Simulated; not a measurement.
# Structure search for CoP

Method: DFT PBE, scalar-relativistic, plane waves, PAW. Settings: cutoff 420 eV, Γ-centred meshes spaced at most about 0.3 Å⁻¹, and about 0.25 Å⁻¹ or finer for metals (2π included), Gaussian smearing. Spin is collinear in cells that carry moments; the others ran without spin or lost their moments.

Formation energies are uncorrected and refer to the elements' standard structures at the same level. The references include black phosphorus.

All energies are static (0 K, no zero-point motion). The comparison covers the computed candidates alone. A magnetic state wasn't ruled out in cells without spin, among them Pnma. The reference form of P is held partly by dispersion forces, which this level lacks. The magnetic state reached may not be the lowest.

Invented guesses and database cells were relaxed alike, and ends that match in structure, energy and magnetic state were merged. ΔE counts from the first row. Coordination counts P atoms around Co (those within 1.25 times the shortest such distance or 1.15 times the sum of covalent radii). The ends were matched against large subsets of the Crystallography Open Database and the Materials Project, so a missing match doesn't prove that a structure is unreported.

```json
{"#": "1", "reached from": "a Materials Project cell", "type and space group": "MnP, Pnma (No. 62)", "atoms": "8", "Å³/atom": "11.5", "coordination": "Co 6", "ΔE (meV/atom)": "0", "gap on mesh (eV)": "0.00", "moments": "none", "in databases": "Materials Project, matches COD"}
{"#": "2", "reached from": "NbRe type (Cmmm), changed on relaxing", "type and space group": "tetragonally distorted caesium chloride, P4/mmm (No. 123)", "atoms": "2", "Å³/atom": "11.1", "coordination": "Co 8", "ΔE (meV/atom)": "532", "gap on mesh (eV)": "0.00", "moments": "parallel, 0.5 μB", "in databases": "no match"}
{"#": "3", "reached from": "close-packed anion layers stacked A, repeated with a shift to B, changed on relaxing", "type and space group": "rock salt, Fm-3m (No. 225)", "atoms": "2", "Å³/atom": "12.3", "coordination": "Co 6", "ΔE (meV/atom)": "544", "gap on mesh (eV)": "0.00", "moments": "none", "in databases": "no match"}
```

The lowest: Space group Pnma (No. 62), orthorhombic, a = 5.065 Å, b = 3.271 Å, c = 5.540 Å. Co has 6 P at 2.20–2.35 Å and 4 Co at 2.60–2.72 Å; P is surrounded by 6 Co at 2.20–2.35 Å and 2 P at 2.69 Å. Its energy over the elements is −0.60 eV/atom. It is a structure that the Crystallography Open Database (COD) lists.

```cif
data_structure
_symmetry_space_group_name_H-M 'Pnma'
_symmetry_Int_Tables_number 62
_cell_length_a 5.0651
_cell_length_b 3.2706
_cell_length_c 5.5397
_cell_angle_alpha 90.000
_cell_angle_beta 90.000
_cell_angle_gamma 90.000
_cell_volume 91.77
loop_
_atom_site_label
_atom_site_type_symbol
_atom_site_symmetry_multiplicity
_atom_site_Wyckoff_symbol
_atom_site_fract_x
_atom_site_fract_y
_atom_site_fract_z
_atom_site_occupancy
Co1 Co 4 c 0.50002 0.25000 0.69658 1
P1 P 4 c 0.69124 0.25000 0.08240 1
```

The second: Space group P4/mmm (No. 123), tetragonal, a = 2.739 Å, c = 2.960 Å. Co has 8 P at 2.44 Å, 4 Co at 2.74 Å and 2 Co at 2.96 Å; around P lie 8 Co at 2.44 Å, 4 P at 2.74 Å and 2 P at 2.96 Å. Counting P atoms around Co, the first has Co 6 and the second has Co 8. Cells relaxed within their symmetry can be saddle points. Some types were kept out of the candidates beforehand, so the set may lack a known form.
